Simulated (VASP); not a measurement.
Crystal: AgPt3.

```
CELL_PARAMETERS angstrom
3.90000 0.00000 0.00000
0.00000 3.90000 0.00000
0.00000 0.00000 3.90000
ATOMIC_POSITIONS crystal
Pt 0.50000 0.50000 0.00000
Pt 0.50000 0.00000 0.50000
Pt 0.00000 0.50000 0.50000
Ag 0.00000 0.00000 0.00000
```

```yaml
Program: VASP 6.6.1
Task: single point
Functional: PBEsol
Potentials_or_basis: VASP PAW PBE potentials, release 64 (Pt, Ag)
Cutoff: 520 eV
k_mesh: 7 × 7 × 7
Occupations: fermi-dirac, width 0.05 eV
Spin: no spin polarisation
```

On this cell: pressure 7.6 GPa; largest force zero by symmetry; band gap on the k mesh none (metal or under the smearing width).

The same run follows on a disturbed copy (atoms moved at random, drawn with an rms of 0.05 Å):

```xyz
4
Lattice="3.9000 0.0000 0.0000 0.0000 3.9000 0.0000 0.0000 0.0000 3.9000" Properties=species:S:1:pos:R:3 pbc="T T T"
Pt    1.9308    1.9414   -0.0254
Pt    1.9635   -0.0226    1.9801
Pt    0.0115    1.9195    1.9508
Ag   -0.0372   -0.0051   -0.0284
```

Q: What does the disturbed cell give?

A: The energy (extrapolated to zero smearing) moves by +10.5 meV/atom; pressure 8.0 GPa; largest force 0.853 eV/Å; band gap on the k mesh none (metal or under the smearing width).

Forces in eV/Å, atoms in the order of the input:
```
Pt   0.069 -0.063  0.552
Pt  -0.358  0.023 -0.773
Pt  -0.141  0.221 -0.389
Ag   0.431 -0.181  0.610
```

Stress tensor (GPa, compression positive):
```
 8.02  0.03  0.35
 0.03  7.91 -0.14
 0.35 -0.14  8.11
```

Caveats: the PAW data sets were made with another functional, which shifts forces and pressure a little.

Timing: of two timed runs behind this (PBEsol single point; inputs of 4 atoms), the shorter took 46 s of wall time and the longer 5.5 min, on one MPI rank of Intel Xeon Platinum 8175M (Skylake/Cascade Lake). Launch command: `mpirun -np 1 vasp_std > vasp.out`. The hosts were shared with other jobs, which can slow a run.
